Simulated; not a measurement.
## TaRu under changes of volume

One of the cells (16.185 Å³/atom); the others are scaled copies at fixed shape and fractional positions:

```
Ta Ru
1.0
     3.18700    0.00000    0.00000
     0.00000    3.18700    0.00000
     0.00000    0.00000    3.18700
Ta Ru
1 1
Direct
  0.50000 0.50000 0.50000
  0.00000 0.00000 0.00000
```

- Program: an electronic-structure code
- Functional: LDA
- Potentials or basis: all-electron LAPW, scalar-relativistic
- Cutoff: 271 eV (chosen from the basis error)
- Basis error allowed: 0.001 eV/atom
- k mesh: 8 × 8 × 8
- Occupations: methfessel-paxton, width 0.1 eV
- Spin: no spin polarisation

```tsv
volume (Å³/atom)	energy over the lowest point (meV/atom)	pressure (GPa)
15.214	0.00	-0.5
15.538	6.80	-6.2
15.861	24.49	-11.2
16.185	?	?
16.509	87.97	-19.8
16.833	131.74	-23.4
17.156	182.36	-26.6
```

Problem. What does the run at 16.185 Å³/atom give?

Solution. Energy over the lowest point 51.90 meV/atom; pressure -15.8 GPa.

Worked out: A Birch-Murnaghan fit of order 3 (a polynomial in V^(-2/3)) to the other rows has its minimum at 15.19 Å³/atom, just outside them, with B0 = V·E''(V) = 285 GPa and B' = 4.3. It gives 51.87 meV/atom at 16.185 Å³/atom, against the run's 51.90, and -dE/dV = -15.8 GPa, against -15.8.

Energies are extrapolated to zero smearing.

The runs don't all hold the same shells in valence.

Timing: 7 timed runs behind this (LDA single point; inputs of 2 atoms) took 16 to 19 s of wall time each (median 17 s), on one thread of Intel Xeon at 2.7 GHz. Launch command: `dft run input.yaml --threads 1 --pin off --max-ram 3072MiB --backend cpu --events-out ev --progress --plain --runs-dir out`. The hosts were shared with other jobs. The program was a development build.
